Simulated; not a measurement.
**CdS with iodine replacing S: what each run costs**

CdS with iodine replacing S, cell charge +1. Cell: 32 atoms, space group P3m1, a = 8.338 Å, b = 8.338 Å, c = 13.559 Å, α = 90.00°, β = 90.00°, γ = 120.00°.

All runs are DFT with the program on 4 threads of Arm Neoverse V1 (aarch64; 8 cores open to the job, memory cap 8.0 GiB, no GPU), a shared host.

(1) Rank the runs by wall time, shortest first.
A. relaxation of the ions, PBE, 420 eV, 3×3×2 k-points, smearing 0.01 eV
B. single point at relaxed positions, r2SCAN, 500 eV, 3×3×2 k-points, smearing 0.01 eV
C. single point, PBE, 420 eV, 3×3×2 k-points, smearing 0.01 eV

## Answers

(1) C (66 s, 4.1 GiB), B (1.9 min, 5.8 GiB), A (3.9 min, 4.7 GiB).
